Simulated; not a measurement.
An input for Ba3V2O8

```yaml
crystal:
  lattice:
    - [2.8953365391, 1.6716233302, 7.107]
    - [-2.8953365391, 1.6716233302, 7.107]
    - [0.0, -3.3432466605, 7.107]
  atoms:
    - { symbol: Ba, position: [0.0, 0.0, 0.0] }
    - { symbol: Ba, position: [0.2053, 0.2053, 0.2053] }
    - { symbol: Ba, position: [0.7947, 0.7947, 0.7947] }
    - { symbol: V, position: [0.4076, 0.4076, 0.4076] }
    - { symbol: V, position: [0.5924, 0.5924, 0.5924] }
    - { symbol: O, position: [0.328, 0.328, 0.328] }
    - { symbol: O, position: [0.672, 0.672, 0.672] }
    - { symbol: O, position: [0.7264, 0.2398, 0.7264] }
    - { symbol: O, position: [0.7264, 0.7264, 0.2398] }
    - { symbol: O, position: [0.2398, 0.7264, 0.7264] }
    - { symbol: O, position: [0.2736, 0.7602, 0.2736] }
    - { symbol: O, position: [0.7602, 0.2736, 0.2736] }
    - { symbol: O, position: [0.2736, 0.2736, 0.7602] }
kpoints:
  mp_grid: { grid: [4, 4, 4] }
scf:
  occupations: { method: fermi_dirac, width: 0.02 }
hamiltonian:
  xc: pbe
  pseudopotentials: { kind: nc }
output:
  forces: true
  stress: true
  populations: true
  efg:
    quadrupole_moments_barn: { Ba: 0.236, V: -0.052, O: -0.02558 }
    contact_densities: true
basis:
  ecutwfc: "350 eV"
```

```sh
dft run input.yaml --threads 1 --pin off --max-ram 2560MiB --backend cpu --events-out ev --progress --plain --runs-dir out
```

Problem. Does this calculation finish, and if not, why?

Solution. The input was rejected before any iteration. The program says:

```
Error: output.efg without hamiltonian.pseudopotentials.kind: paw|paw_fr|all_electron or hamiltonian.pseudopotentials.kind: all_electron — the all-electron EFG reconstruction needs the PAW one-centre densities; drop the efg request, or set kind: paw (paw_fr under spin-orbit coupling) (under a functional that reads the kinetic-energy density, kind: paw is refused in some combinations and carries risks of its own in the rest: see hamiltonian.xc for the refusals and hamiltonian.pseudopotentials.kind for the risks, both in the input reference; kind: paw is refused beside gw.static_remainder)
```

Against a sound input the change was `hamiltonian.pseudopotentials`: {kind: paw} → {kind: nc}; `basis.ecutwfc`: not typed → 350 eV. The message points to `hamiltonian.pseudopotentials`.

With the sound settings the run converges and gives V_zz (10²¹ V/m²) Ba1 -19.87 (η 0.00), Ba2 -9.65 (η 0.00), V -1.74 (η 0.00), O6 0.36 (η 0.00), O8 -1.98 (η 0.20); a site carries the number of its first atom in the input. The largest force is 0.8 eV/Å, so the atoms aren't at the calculated equilibrium and relaxing them would move these values. Without spin–orbit coupling (the program notes it for Ba) the gradients can shift by some per cent, and by up to a factor of two, as the program warns.
